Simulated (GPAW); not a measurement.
# TiSe2 (P-3m1) in GPAW: notebook, part 2 of 2

GPAW 26.7.0.

## (4) Single point, PBE

The COD entry that gives the cell may itself be a prediction, so a difference from it is no test against experiment.

The input, run.py:

```python
from ase.dft.bandgap import bandgap
from ase.io import read, write
from ase.units import Bohr, GPa
from gpaw import GPAW, PW
from gpaw.elf import elf_from_dft_calculation

atoms = read('TiSe2.xyz')

calc = GPAW(mode=PW(600),
            xc='PBE',
            kpts={'size': (9, 9, 5), 'gamma': True},
            occupations={'name': 'methfessel-paxton', 'order': 0, 'width': 0.03},
            nbands=24,
            convergence={'density': 1e-05, 'energy': 1e-05},
            maxiter=150,
            txt='gpaw.txt')
atoms.calc = calc
energy = atoms.get_potential_energy()
forces = atoms.get_forces()
stress = atoms.get_stress()
calc.write('gs.gpw')
write('result.traj', atoms)
print(f'Energy: {energy:.6f} eV')
print('Forces (eV/A):')
print(forces.round(4))
print('Stress (GPa):', (stress / GPa).round(3))
print('Fermi level:', round(calc.get_fermi_level(), 4), 'eV')
print(f'Gap: {bandgap(calc)[0]:.4f} eV, direct: {bandgap(calc, direct=True)[0]:.4f} eV')

# fields on the real-space grid
write('density.cube', atoms, data=calc.get_pseudo_density() * Bohr**3)
write('potential.cube', atoms, data=calc.get_electrostatic_potential())
write('elf.cube', atoms, data=elf_from_dft_calculation(calc).data)
```

The input, TiSe2.xyz:

```xyz
3
Lattice="3.5360000000 0.0000000000 0.0000000000 -1.7680000000 3.0622658278 0.0000000000 0.0000000000 0.0000000000 6.0040000000" Properties=species:S:1:pos:R:3 pbc="T T T"
Se     1.7680000002      1.0207552758      4.4717792000
Se    -0.0000000002      2.0415105520      1.5322208000
Ti     0.0000000000      0.0000000000      0.0000000000
```

Potentials or basis: GPAW PAW data sets (gpaw-data 1.2.1), pw.

Command:

```console
$ OMP_NUM_THREADS=1 python run.py
```

gpaw.txt:

```text
__  _  _
 | _ |_)|_||  |
 |__||  | ||/\| - 26.7.0

Input parameters:
  mode=PW(ecut=600.0),
  convergence={'density': 1e-05, 'energy': 1e-05},
  kpts=MonkhorstPack(size=(9, 9, 5), gamma=True),
  maxiter=150,
  nbands=24,
  occupations=Occupations(name='methfessel-paxton', order=0, width=0.03),
  xc=XC(name='PBE')

Diagonalizing LCAO Hamiltonian
Converting LCAO to pw mode

            Se

         Se

       Ti

Atoms  # Å, Bohr magnetons
|   | symbol |         x |        y |        z |    initial magnetic moments |
|---|--------|-----------|----------|----------|-----------------------------|
| 0 |     Se |  1.768000 | 1.020755 | 4.471779 | ( 0.0000,  0.0000,  0.0000) |
| 1 |     Se | -0.000000 | 2.041511 | 1.532221 | ( 0.0000,  0.0000,  0.0000) |
| 2 |     Ti |  0.000000 | 0.000000 | 0.000000 | ( 0.0000,  0.0000,  0.0000) |

Unit cell  # Å
| periodic |         x |        y |        z |  lengths |     angles |
|----------|-----------|----------|----------|----------|------------|
|      yes |  3.536000 | 0.000000 | 0.000000 | 3.536000 |  90.000000 |
|      yes | -1.768000 | 3.062266 | 0.000000 | 3.536000 |  90.000000 |
|      yes |  0.000000 | 0.000000 | 6.004000 | 6.004000 | 120.000000 |

Number of symmetries: 12
Symmetry operations  # r_c * U_cc + t_c -> r_c
|    | kind |            matrix            |
|----|------|------------------------------|
|  0 |  σ   |  1, 1, 0,  0,-1, 0,  0, 0, 1 |
|  1 |  S6  |  1, 1, 0, -1, 0, 0,  0, 0,-1 |
|  2 |  E   |  1, 0, 0,  0, 1, 0,  0, 0, 1 |
|  3 |  C2  |  1, 0, 0, -1,-1, 0,  0, 0,-1 |
|  4 |  C2  |  0, 1, 0,  1, 0, 0,  0, 0,-1 |
|  5 |  C3  |  0, 1, 0, -1,-1, 0,  0, 0, 1 |
|  6 |  S6  |  0,-1, 0,  1, 1, 0,  0, 0,-1 |
|  7 |  σ   |  0,-1, 0, -1, 0, 0,  0, 0, 1 |
[... 137 lines left out ...]
SCF iterations
|iter     | |      energy | eigst |  dens |
|---------|-|-------------|-------|-------|
|iter:   1| |  -17.372019 | -0.10 |       |
|iter:   2| |  -17.241663 | -2.46 | -1.14 |
|iter:   3| |  -16.997335 | -2.03 | -1.20 |
|iter:   4| |  -16.989589 | -2.77 | -1.51 |
|iter:   5| |  -16.997689 | -3.31 | -1.84 |
|iter:   6| |  -16.993580 | -4.07 | -2.15 |
|iter:   7| |  -16.993593 | -5.75 | -3.07 |
|iter:   8| |  -16.993597c| -6.23 | -3.52 |
|iter:   9| |  -16.993597c| -7.72c| -4.28 |
|iter:  10| |  -16.993598c| -8.14c| -4.98 |
|iter:  11| |  -16.993597c| -8.73c| -5.66c|

Converged in 11 steps
Energy contributions relative to reference atoms: (reference = -155431.078543)

Energy contributions:
  Kinetic:          24.833546
  Coulomb:         -25.867630
  Zero:              0.014928
  External:          0.000000
  Xc:              -15.974188
  Entropy:          -0.000508
  Spinorbit:         0.000000
  ----------------------------
  Free energy:     -16.993851
  Extrapolated:    -16.993597

dipole moment: (-5.639298, -9.767551, -19.150648)  # |e|*Ang

Fermi level: 6.377
Eigenvalues  # (at kpt = [0.000, 0.000, 0.000])
| band index |      eig [eV] | occ [0-2] |
|------------|---------------|-----------|
|          0 |       -51.252 |     2.000 |
|          1 |       -27.487 |     2.000 |
|          2 |       -27.480 |     2.000 |
|          3 |       -27.480 |     2.000 |
|          4 |        -7.610 |     2.000 |
|          5 |        -6.180 |     2.000 |
[... 9 lines left out ...]
|         15 |         9.664 |     0.000 |
|         16 |         9.664 |     0.000 |
|        ... |               |           |
|         23 |        18.673 |     0.000 |

No gap
No difference between direct/indirect transitions

Forces  # eV/Ang
|       x |        y |        z |
|---------|----------|----------|
| 0.00000 | -0.00000 | -0.10102 |  # Se   0
| 0.00000 |  0.00000 |  0.10102 |  # Se   1
| 0.00000 |  0.00000 |  0.00000 |  # Ti   2

Stress tensor  # eV/Ang^3
|         x |         y |         z |
|-----------|-----------|-----------|
| -0.006290 | -0.000000 |  0.000000 |
|  0.000000 | -0.006290 | -0.000000 |
|  0.000000 | -0.000000 | -0.013401 |

# Writing to gs.gpw (mode='')
```

stdout:

```text
Energy: -16.993597 eV
Forces (eV/A):
[[ 0.    -0.    -0.101]
 [ 0.     0.     0.101]
 [ 0.     0.     0.   ]]
Stress (GPa): [-1.008 -1.008 -2.147 -0.     0.    -0.   ]
Fermi level: 6.3767 eV
Gap: 0.0000 eV, direct: 0.0000 eV
```

What came out:

```yaml
Free_energy: -16.9939 eV
Pressure: 1.4 GPa
Largest_force: 0.101 eV/Å
Band_gap_on_the_k_mesh: none (metal or under the smearing width)
```

Forces on the atoms (eV/Å):
```
Se   0.000  0.000 -0.101
Se   0.000  0.000  0.101
Ti   0.000  0.000  0.000
```

Stress tensor (GPa, compression positive):
```
1.01 0.00 0.00
0.00 1.01 0.00
0.00 0.00 2.15
```

Levels at points of the mesh, in eV from the Fermi level:
```tsv
k point	band 9	band 10	band 11	band 12	band 13	band 14	band 15	band 16
(0.00, 0.00, 0.00)	-2.35	0.14	0.43	0.43	0.43	0.43	0.62	3.29
```

Caveat: this functional lacks dispersion, which binds the layers, so the pressure and a relaxed spacing across them are unreliable.

## (5) The runs side by side

| task | cell | smearing | optimizer | fmax | max steps | convergence | gap on the mesh (eV) | pressure (GPa) | largest force (eV/Å) |
| --- | --- | --- | --- | --- | --- | --- | --- | --- | --- |
| relaxation of cell and atoms | relaxed | fermi-dirac 0.05 eV | LBFGS | 0.01 eV/Å | 100 | density=1e-05 forces=0.0001 | none | 0.0 | - |
| single point | as given | gaussian 0.029 eV | - | - | - | - | none | 1.4 | 0.10 |
| single point | as given | gaussian 0.03 eV | - | - | - | - | none | 1.4 | 0.10 |

Alike in all rows: level PBE; potentials or basis GPAW PAW data sets (gpaw-data 1.2.1), pw; no spin polarisation; k mesh 9 × 9 × 5; cutoff (eV) 600.

Caveats: this functional lacks dispersion, which binds the layers, so the pressure and a relaxed spacing across them are unreliable; the real-space grid changes only in steps as the cell moves (some runs).

Absolute energies hang on the potentials; compare differences alone.
